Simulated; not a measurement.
## Mg8Se7: nudged elastic band, vacancy jump

These are results of DFT PBEsol, scalar-relativistic, plane waves, PAW, not measurements. The runs took a 420 eV cutoff, a Γ-centred 4×4×4 mesh and Gaussian smearing (0.05 eV). No spin polarisation.

5 inner image(s), climbing immediate, force tolerance 0.05 eV/Å, at most 60 iterations, fixed cell. The cell carries a charge of +2 e on a uniform background, with no finite-size correction, so the barrier is rough in so small a cell.

It took 19 min on 4 threads of Arm Neoverse V1 (shared host), peak memory 5.7 GiB.

Command:
```bash
dft run input.yaml --threads 4 --pin off --max-ram 9216MiB --backend cpu --events-out ev --progress --plain --runs-dir out
```

Input:
```yaml
crystal:
  lattice:
    - [2.1100462973, -3.6547073932, 6.7830334169]
    - [2.1100462973, -3.6547073932, -6.7830334169]
    - [4.2200925945, 7.3094147865, 0.0]
  atoms:
    - { symbol: Mg, position: [0.8608025419, 0.4756163545, 0.3364188963] }
    - { symbol: Mg, position: [0.4261681357, 0.9132346578, 0.3394027934] }
    - { symbol: Mg, position: [0.9019696468, 0.410586114, 0.8304357119] }
    - { symbol: Mg, position: [0.4198495979, 0.9284660651, 0.8304357119] }
    - { symbol: Mg, position: [0.7993970393, 0.7818902485, 0.1366908558] }
    - { symbol: Mg, position: [0.3548006073, 0.3372938165, 0.1366908558] }
    - { symbol: Mg, position: [0.8542207941, 0.8233139925, 0.6775347866] }
    - { symbol: Mg, position: [0.3582773332, 0.3581993948, 0.716476728] }
    - { symbol: Se, position: [0.6210475774, 0.7207171682, 0.3417647456] }
    - { symbol: Se, position: [0.0884762197, 0.2185665748, 0.8284756248] }
    - { symbol: Se, position: [0.6099090501, 0.7399994052, 0.8284756248] }
    - { symbol: Se, position: [0.5167244226, 0.1331422734, 0.1658006436] }
    - { symbol: Se, position: [0.0326583702, 0.649076221, 0.1658006436] }
    - { symbol: Se, position: [0.5108245665, 0.1472544278, 0.6580789944] }
    - { symbol: Se, position: [0.0395115548, 0.6346724953, 0.6741840501] }
total_charge: 2
basis:
  ecutwfc: 420
kpoints:
  mp_grid: { grid: [4, 4, 4] }
hamiltonian:
  xc: pbesol
scf:
  occupations: { method: gaussian, width: 0.05 }
output:
  forces: true
neb:
  images: 5
  f_tol: 0.05
  max_iterations: 60
  order_check: false
  final_atoms:
    - { symbol: Mg, position: [0.9127052672, 0.3951985043, 0.3633085806] }
    - { symbol: Mg, position: [0.4681100763, 0.9506033134, 0.3633085806] }
    - { symbol: Mg, position: [0.8917996615, 0.3917232136, 0.7835228751] }
    - { symbol: Mg, position: [0.4266867806, 0.8957790163, 0.8224657969] }
    - { symbol: Mg, position: [0.7743855895, 0.889195939, 0.1635815285] }
    - { symbol: Mg, position: [0.3367646589, 0.3238325802, 0.160597239] }
    - { symbol: Mg, position: [0.8394146515, 0.8480308806, 0.6695646999] }
    - { symbol: Mg, position: [0.3215338193, 0.3301500484, 0.6695646999] }
    - { symbol: Se, position: [0.6009240896, 0.7173420811, 0.3341997644] }
    - { symbol: Se, position: [0.1027449344, 0.2391762575, 0.8419211919] }
    - { symbol: Se, position: [0.6153281735, 0.7104880428, 0.8258162163] }
    - { symbol: Se, position: [0.5292816051, 0.1289531005, 0.1582347056] }
    - { symbol: Se, position: [0.1168576832, 1.2332756747, 0.3341997644] }
    - { symbol: Se, position: [0.5099999135, 0.1400899586, 0.6715238451] }
    - { symbol: Se, position: [0.0314338865, 0.6615239316, 0.6715238451] }
  climbing: immediate
```

Output (its end):
```
...
SCF iter   2: F=—  HF=-53291.548402 eV  |F-HF|=—  |Δ(HF+E_count)|=   9.88e-2  Δρ=7.17e-3  dr2=1.07e-1  ethr=2.37e-4  ⟨swp⟩=2.9  Hψ=6396  notcnv=0
SCF iter   3: F=—  HF=-53291.533633 eV  |F-HF|=—  |Δ(HF+E_count)|=   1.48e-2  Δρ=6.46e-4  dr2=2.02e-3  ethr=5.63e-5  ⟨swp⟩=2.4  Hψ=6678  notcnv=0
SCF iter   4: F=—  HF=-53291.534609 eV  |F-HF|=—  |Δ(HF+E_count)|=   9.77e-4  Δρ=2.59e-4  dr2=4.73e-4  ethr=1.06e-6  ⟨swp⟩=2.0  Hψ=6894  notcnv=0
SCF iter   5: F=—  HF=-53291.534652 eV  |F-HF|=—  |Δ(HF+E_count)|=   4.26e-5  Δρ=9.57e-5  dr2=8.73e-5  ethr=2.49e-7  ⟨swp⟩=2.0  Hψ=6830  notcnv=0
SCF iter   6: F=—  HF=-53291.534663 eV  |F-HF|=—  |Δ(HF+E_count)|=   1.10e-5  Δρ=3.04e-5  dr2=8.61e-6  ethr=4.60e-8  ⟨swp⟩=2.0  Hψ=6686  notcnv=0
SCF iter   7: F=—  HF=-53291.534677 eV  |F-HF|=—  |Δ(HF+E_count)|=   1.40e-5  Δρ=9.82e-6  dr2=8.05e-7  ethr=4.53e-9  ⟨swp⟩=2.0  Hψ=5930  notcnv=0
SCF iter   8: F=—  HF=-53291.534678 eV  |F-HF|=—  |Δ(HF+E_count)|=   1.44e-6  Δρ=3.66e-6  dr2=1.56e-7  ethr=5.26e-11  ⟨swp⟩=5.0  Hψ=14571  notcnv=0
SCF iter   9: F=-53291.534679 eV  HF=-53291.534679 eV  |F-HF|=8.28e-8  |Δ(HF+E_count)|=   2.69e-7  Δρ=1.78e-6  dr2=3.36e-8  ethr=5.26e-11  ⟨swp⟩=4.0  Hψ=14220  notcnv=0
SCF 12 converged in 9 iterations: F = -53291.534679 eV  dr2 = 3.36e-8
NEB iter   2: max|band force component| = 3.566e0 eV/Å  barrier→ = 2.5559 eV  barrier← = 2.5559 eV  CI = image 3  Δτ_max = 0.2000 Å  (45 SCF iters)
```

The run was cut off at its time limit.

Last band, not converged:

```tsv
image	s (Å)	ΔE (eV)
0	0.000	0.000
1	0.806	0.298
2	1.593	1.463
3	2.350	2.556
4	3.171	1.379
5	3.977	0.604
6	4.782	0.000
```

Highest image over the start 2.556 eV, over the end 2.556 eV. The order of the saddle wasn't checked, and a path that keeps a symmetry can read too high.

By iteration:

```
iteration largest band force component (eV/Å) highest image (eV)
        1                                8.120               4.583
        2                                3.566               2.556
```

Images of the last band (Å, true forces in eV/Å):

```xyz
15
Lattice="2.110 -3.655 6.783 2.110 -3.655 -6.783 4.220 7.309 0.000" Properties=species:S:1:pos:R:3:forces:R:3 pbc="T T T" image=0 dE_eV=0.0000
Mg    4.240   -2.425    2.613   -0.001   -0.001   -0.003
Mg    4.259   -2.414   -3.304   -0.002   -0.001    0.001
Mg    6.274    1.273    3.333    0.002    0.000   -0.001
Mg    6.350    1.142   -3.450    0.001    0.002   -0.001
Mg    3.913   -4.780    0.119    0.000   -0.002    0.002
Mg    2.037   -1.530    0.119   -0.002    0.001    0.002
Mg    6.399   -1.179    0.210    0.003    0.002    0.001
Mg    4.535    2.619    0.001    0.000    0.000   -0.001
Se    4.273   -2.406   -0.676    0.004    0.002   -0.002
Se    4.144    4.934   -0.882   -0.002   -0.003    0.000
Se    6.345    1.122   -0.882   -0.003    0.000    0.000
Se    2.071   -1.163    2.602    0.000   -0.001    0.002
Se    2.138   -1.280   -4.181   -0.001    0.000    0.002
Se    4.166    2.405    2.466    0.001    0.000   -0.001
Se    4.268    2.464   -4.037    0.000    0.000    0.002
15
Lattice="2.110 -3.655 6.783 2.110 -3.655 -6.783 4.220 7.309 0.000" Properties=species:S:1:pos:R:3:forces:R:3 pbc="T T T" image=1 dE_eV=0.2982
Mg    4.293   -2.544    2.683    0.163   -0.465   -0.252
Mg    4.338   -2.453   -3.333    0.142   -0.054   -0.135
Mg    6.409    1.234    3.282    0.439    0.036   -0.222
Mg    6.342    1.118   -3.361   -0.062    0.029   -0.171
Mg    3.851   -4.714   -0.114   -0.285    0.177   -0.903
Mg    2.026   -1.454    0.204   -0.133   -0.073    0.092
Mg    6.345   -1.190    0.129    0.126   -0.021    0.087
Mg    4.431    2.662    0.065    0.032    0.143    0.016
Se    4.183   -2.292   -0.777    0.000    0.006    0.030
Se    4.184    4.981   -0.912    0.009    0.051   -0.048
Se    6.188    1.149   -0.849   -0.024   -0.019    0.034
Se    2.134   -1.281    2.717    0.064    0.051    0.106
Se    2.461   -1.449   -4.695   -0.438    0.134    1.440
Se    4.287    2.404    2.543   -0.015   -0.087   -0.020
Se    4.290    2.410   -4.099   -0.018    0.091   -0.053
15
Lattice="2.110 -3.655 6.783 2.110 -3.655 -6.783 4.220 7.309 0.000" Properties=species:S:1:pos:R:3:forces:R:3 pbc="T T T" image=2 dE_eV=1.4630
Mg    4.303   -2.466    2.787    0.243   -0.806   -0.625
Mg    4.380   -2.465   -3.336    0.125   -0.024   -0.015
Mg    6.312    1.173    3.317    0.375   -0.034   -0.209
Mg    6.341    1.120   -3.313   -0.032   -0.032   -0.196
Mg    3.877   -4.737   -0.287   -0.547    0.307   -0.817
Mg    2.027   -1.354    0.191   -0.130   -0.019    0.156
Mg    6.336   -1.193    0.074    0.147   -0.040    0.078
Mg    4.334    2.638    0.061   -0.098    0.175    0.134
Se    4.178   -2.301   -0.779   -0.221    0.334   -0.122
Se    4.201    4.979   -0.905    0.065    0.075   -0.059
Se    6.137    1.166   -0.825   -0.230   -0.083    0.001
Se    2.129   -1.298    2.730    0.155   -0.151    0.260
Se    2.939   -1.715   -5.198   -0.169    0.261    1.389
Se    4.301    2.435    2.551    0.271   -0.081    0.057
Se    4.318    2.396   -4.148    0.044    0.119   -0.030
15
Lattice="2.110 -3.655 6.783 2.110 -3.655 -6.783 4.220 7.309 0.000" Properties=species:S:1:pos:R:3:forces:R:3 pbc="T T T" image=3 dE_eV=2.5559
Mg    4.308   -2.374    2.914   -0.199   -0.140   -0.402
Mg    4.388   -2.477   -3.372   -0.098    0.053   -0.313
Mg    6.199    1.117    3.359   -0.125   -0.021   -0.004
Mg    6.338    1.132   -3.284    0.136   -0.127    0.096
Mg    4.033   -4.795   -0.257   -3.287    2.076   -3.192
Mg    2.007   -1.268    0.133   -0.154    0.387    0.262
Mg    6.334   -1.209    0.020   -0.045   -0.024   -0.153
Mg    4.276    2.591    0.016   -0.334   -0.032    0.225
Se    4.132   -2.316   -0.809   -0.118    0.359   -0.123
Se    4.203    4.952   -0.903    0.047    0.036   -0.107
Se    6.227    1.204   -0.751   -0.526   -0.128   -0.196
Se    2.109   -1.277    2.691    0.248   -0.507    0.380
Se    3.319   -1.944   -5.733    3.662   -2.081    3.243
Se    4.264    2.455    2.530    0.605    0.064    0.251
Se    4.329    2.382   -4.202    0.187    0.085    0.034
15
Lattice="2.110 -3.655 6.783 2.110 -3.655 -6.783 4.220 7.309 0.000" Properties=species:S:1:pos:R:3:forces:R:3 pbc="T T T" image=4 dE_eV=1.3794
Mg    4.304   -2.278    3.110   -0.025    0.196    0.045
Mg    4.451   -2.499   -3.381    0.013   -0.002   -0.294
Mg    6.157    1.084    3.396   -0.159   -0.146    0.169
Mg    6.358    1.120   -3.247    0.006   -0.078    0.032
Mg    3.943   -4.795   -0.469   -0.771    0.425   -0.617
Mg    2.047   -1.152    0.117   -0.104    0.452    0.000
Mg    6.370   -1.230   -0.018    0.078   -0.095   -0.095
Mg    4.174    2.546    0.006   -0.793   -0.007    0.154
Se    4.183   -2.335   -0.786   -0.350    0.440   -0.294
Se    4.265    4.942   -0.896    0.090   -0.014   -0.011
Se    6.110    1.175   -0.748   -0.131   -0.098    0.000
Se    2.105   -1.296    2.707    0.073   -0.269    0.382
Se    3.689   -2.159   -6.328    1.727   -0.851    0.376
Se    4.302    2.476    2.544    0.312    0.045    0.173
Se    4.360    2.371   -4.220    0.036    0.002   -0.020
15
Lattice="2.110 -3.655 6.783 2.110 -3.655 -6.783 4.220 7.309 0.000" Properties=species:S:1:pos:R:3:forces:R:3 pbc="T T T" image=5 dE_eV=0.6041
Mg    4.295   -2.178    3.479   -0.045    0.190    0.735
Mg    4.526   -2.545   -3.358    0.065   -0.022    0.039
Mg    6.103    1.035    3.401   -0.107   -0.106    0.069
Mg    6.345    1.122   -3.233   -0.065    0.000    0.072
Mg    4.059   -4.824   -0.610   -0.824    0.524   -0.302
Mg    2.057   -1.146    0.076    0.000   -0.098   -0.001
Mg    6.373   -1.257   -0.050   -0.040   -0.043   -0.024
Mg    4.128    2.518   -0.044    0.029    0.123    0.039
Se    4.153   -2.303   -0.848   -0.058    0.020   -0.163
Se    4.280    4.921   -0.911   -0.014    0.029    0.042
Se    6.158    1.184   -0.715    0.102   -0.025    0.046
Se    2.104   -1.299    2.691    0.034   -0.086    0.136
Se    3.975   -2.282   -6.934    0.916   -0.475   -0.710
Se    4.286    2.483    2.511    0.106    0.024    0.064
Se    4.328    2.337   -4.231   -0.099   -0.055   -0.044
15
Lattice="2.110 -3.655 6.783 2.110 -3.655 -6.783 4.220 7.309 0.000" Properties=species:S:1:pos:R:3:forces:R:3 pbc="T T T" image=6 dE_eV=0.0000
Mg    4.293   -2.124    3.510    0.002   -0.001    0.002
Mg    4.527   -2.529   -3.273    0.000    0.002    0.002
Mg    6.015    1.036    3.392    0.000    0.000   -0.001
Mg    6.261    1.179   -3.182   -0.003   -0.002    0.001
Mg    4.201   -4.884   -0.779    0.001    0.001   -0.003
Mg    2.072   -1.240    0.088    0.002    0.001    0.001
Mg    6.386   -1.273   -0.058   -0.002    0.000   -0.001
Mg    4.201    2.512   -0.058   -0.001   -0.002   -0.001
Se    4.192   -2.375   -0.790    0.001    0.000    0.002
Se    4.274    4.904   -0.925   -0.001    0.000   -0.001
Se    6.283    1.191   -0.645    0.000    0.000    0.002
Se    2.057   -1.249    2.715   -0.004   -0.002   -0.002
Se    4.259   -2.492   -7.573    0.000    0.001    0.002
Se    4.206    2.533    2.509    0.003    0.000    0.000
Se    4.296    2.376   -4.274    0.002    0.003    0.000
```